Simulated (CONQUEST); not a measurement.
Input of a CONQUEST 1.3 run:

Contents of Conquest_input:

```
IO.Title GePd
IO.Coordinates coords.dat
IO.FractionalAtomicCoords T
IO.Iprint 2
IO.Iprint_init 1
General.NumberOfSpecies 2
General.PseudopotentialType hamann
AtomMove.TypeOfRun static
AtomMove.FullStress T
Grid.GridCutoff 120
DM.SolutionMethod diagon
Diag.MPMesh T
Diag.GammaCentred T
Diag.MPMeshX 8
Diag.MPMeshY 5
Diag.MPMeshZ 5
Diag.kT 0.00183747
minE.SCTolerance 1e-6
SC.MaxIters 100
IO.AtomChargeOutput T
%block ChemicalSpeciesLabel
1 106.420 Pd
2 72.610 Ge
%endblock
```

File coords.dat:

```
    6.5781366398     0.0000000000     0.0000000000
    0.0000000000    10.9263964526     0.0000000000
    0.0000000000     0.0000000000    11.8277958140
8
  0.7518880000   0.4949680000   0.6602450000 1 T T T
  0.2482760000   0.4962480000   0.3288380000 1 T T T
  0.2441860000   0.0080860000   0.1664090000 1 T T T
  0.7403100000   0.9948700000   0.8269020000 1 T T T
  0.7416330000   0.3153280000   0.0768790000 2 T T T
  0.2579170000   0.6836040000   0.9254600000 2 T T T
  0.2475830000   0.1866800000   0.5744490000 2 T T T
  0.7383280000   0.8094210000   0.4274330000 2 T T T
```

Potentials or basis: PseudoDojo NC PBE, DZP, grid cutoff 120 Ha.

Run with:

```bash
$ OMP_NUM_THREADS=1 Conquest
```

(1) What does it give for the largest force?

(2) Estimate the band gap on the k mesh.

(3) Estimate the pressure.

(4) Estimate the Mulliken charges.

Results:

(1) 2.880 eV/Å.

(2) none (metal or under the smearing width).

(3) 13.4 GPa.

(4) Pd -0.22, -0.25, -0.23, -0.26; Ge +0.25, +0.23 e.

Caveat: the basis of atomic orbitals isn't converged, which shifts pressures, moduli and gaps.

Run time: the PBE single point behind this needed 4.4 min (wall time) on one thread of AMD EPYC 7B13 (Zen 3). The host was shared with other jobs, which can slow a run.
